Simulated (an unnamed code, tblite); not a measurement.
CaTiO3: GFN2-xTB, run from Python

These are simulated results from tblite 0.8.0, not measurements. The cell began as a measured structure and was relaxed with r2SCAN in plane waves (unnamed code). All runs are without spin polarisation.

Space group I4/mcm (No. 140), tetragonal; a = 5.362 Å, c = 7.778 Å in the conventional setting, 11.18 Å³ an atom. Ca has 8 O at 2.43–2.68 Å; Ti has 6 O at 1.94–1.95 Å; O has 2 Ti at 1.94 Å and 4 Ca at 2.68 Å; O has 2 Ti at 1.95 Å and 2 Ca at 2.43 Å.

tblite solves periodic systems at the zone centre alone, so the script builds a cluster of 2×2×1 conventional cells (80 atoms), which folds in a coarse mesh of k points.

Input script:

```python
import json
from ase import Atoms
from ase.build import make_supercell
from ase.units import Bohr, GPa, Hartree
from tblite.interface import Calculator

atoms = Atoms(['Ca', 'Ca', 'Ti', 'Ti', 'O', 'O', 'O', 'O', 'O', 'O'],
              cell=[[-2.68090645, 2.68090645, 3.88880196], [2.68090645, -2.68090645, 3.88880196], [2.68090645, 2.68090645, -3.88880196]],
              scaled_positions=[[0.75, 0.25, 0.5], [0.25, 0.75, 0.5], [0.0, 0.0, 0.0], [0.5, 0.5, 0.0], [0.25, 0.25, 0.0], [0.75, 0.75, 0.0], [0.691379383, 0.191379383, 0.882758766], [0.191379383, 0.308620617, 0.5], [0.308620617, 0.808620617, 0.117241234], [0.808620617, 0.691379383, 0.5]],
              pbc=True)
cluster = make_supercell(atoms, [[0, 2, 2], [2, 0, 2], [1, 1, 0]])
calc = Calculator('GFN2-xTB', cluster.numbers, cluster.positions / Bohr, lattice=cluster.cell[:] / Bohr, periodic=cluster.pbc)
calc.set('temperature', 0.02 / Hartree)
calc.set('max-iter', 150)
res = calc.singlepoint()
levels = res.get('orbital-energies') * Hartree
nv = round(res.get('orbital-occupations').sum() / 2)
cells = len(cluster) // len(atoms)
out = {'energy_per_cell': res.get('energy') * Hartree / cells, 'homo': levels[nv - 1], 'lumo': levels[nv],
       'stress': (-res.get('virial') * Hartree / cluster.get_volume() / GPa).tolist(), 'charges': res.get('charges')[:len(atoms)].tolist(), 'electrons': 2 * nv / cells}
json.dump(out, open('results.json', 'w'))
for key, value in out.items():
    print(key, value)
```

Command: `python run.py`.

What it printed:

```
------------------------------------------------------------
  cycle        total energy    energy error   density error
------------------------------------------------------------
      1     -198.1792250644  -1.9860175E+02   1.1372361E+00
      2     -197.9831103998   1.9611466E-01   1.2370804E+00
      3     -225.3617231890  -2.7378613E+01   4.2932568E-01
      4     -231.8749192763  -6.5131961E+00   3.8266831E-01
      5     -225.8528877777   6.0220315E+00   4.0496340E-01
      6     -230.8487893529  -4.9959016E+00   1.4065641E-01
      7     -231.9800352599  -1.1312459E+00   8.2832828E-02
      8     -232.5417053079  -5.6167005E-01   7.5575042E-02
      9     -232.5678390967  -2.6133789E-02   7.3763192E-02
     10     -232.4173275650   1.5051153E-01   5.2768228E-02
     11     -232.5598766592  -1.4254909E-01   3.2689314E-02
     12     -232.5928503895  -3.2973730E-02   2.4575775E-02
     13     -232.6205481128  -2.7697723E-02   1.2501465E-02
     14     -232.6193134909   1.2346219E-03   9.9883654E-03
     15     -232.6207901420  -1.4766510E-03   5.6125632E-03
     16     -232.6238960849  -3.1059429E-03   2.8800536E-03
     17     -232.6249719972  -1.0759124E-03   6.1143861E-04
     18     -232.6249810653  -9.0680781E-06   4.9015447E-04
     19     -232.6249849785  -3.9131550E-06   3.9638724E-04
     20     -232.6249851419  -1.6339689E-07   3.8019577E-04
     21     -232.6249851154   2.6417609E-08   3.7936590E-04
     22     -232.6249796032   5.5122598E-06   3.7866479E-04
     23     -232.6249817069  -2.1036920E-06   3.6671175E-04
     24     -232.6249864508  -4.7439747E-06   3.2482569E-04
     25     -232.6249862792   1.7161321E-07   2.8748382E-04
     26     -232.6249875395  -1.2602906E-06   2.7988704E-04
     27     -232.6249875314   8.1134033E-09   2.7932962E-04
     28     -232.6249878038  -2.7239210E-07   2.5397406E-04
     29     -232.6249894545  -1.6506556E-06   1.8902937E-04
     30     -232.6249897468  -2.9234477E-07   1.6046204E-04
     31     -232.6249897525  -5.6976717E-09   1.5893622E-04
     32     -232.6249899671  -2.1459735E-07   1.4356893E-04
     33     -232.6249901203  -1.5324053E-07   9.5931546E-05
     34     -232.6249903980  -2.7763164E-07   3.7323623E-05
     35     -232.6249904255  -2.7523441E-08   2.5349227E-05
     36     -232.6249904283  -2.8356908E-09   2.1791473E-05
     37     -232.6249904331  -4.8006257E-09   1.4233194E-05
------------------------------------------------------------

energy_per_cell -791.2560516988389
homo -13.189498959152937
lumo -12.638813191519155
stress [[-27.891615497818584, 3.5084317259329377e-06, -2.051406888257156e-06], [3.5084317264783714e-06, -27.89161549703049, -2.0638075106518664e-06], [-2.0514068875767994e-06, -2.063807510676758e-06, -38.065835476255856]]
charges [0.3624113526673225, 0.3624314803729505, 0.9294330110190786, 0.9294600388472904, -0.43324039736917874, -0.43322955361056104, -0.42929817111885726, -0.42929915054924517, -0.42930709569583914, -0.429305782474797]
electrons 48.0
```

The cycle table is in hartree for the whole cluster, and the lines after it are in eV (the energy for one cell). The printed stress is in GPa and positive in compression, and the pressure is its mean diagonal.

GFN2-xTB gives a gap of 0.55 eV. On the same cell, plane-wave PBE (unnamed code, 6×6×6 k points and the special points) gives a gap of 2.37 eV and r2SCAN a gap of 2.74 eV; on shared hosts these took about 13 and 31 core-seconds on the 10-atom cell. Semilocal gaps usually lie below measured ones. xTB was fitted to molecules, so gaps, charges and pressures of solids can be far off, and the gap also depends on the size of the cluster.

The same script was run on cells scaled at fixed shape and fractional coordinates:

| volume (Å³/atom) | energy (meV/atom) | pressure (GPa, positive in compression) | gap (eV) |
| --- | --- | --- | --- |
| 9.84 | -260.8 | -30.35 | 1.41 |
| 10.51 | -131.3 | -31.34 | 0.93 |
| 11.18 | 0.0 | -31.28 | 0.55 |
| 11.85 | 129.9 | -30.67 | 0.24 |
| 12.52 | 255.8 | -29.27 | 0.04 |

The minimum lies beyond the smallest of these volumes.

xTB was fitted mostly to molecules, and a small cluster samples few k points, so gaps, pressures and kinks along a curve can be far from a solid's.
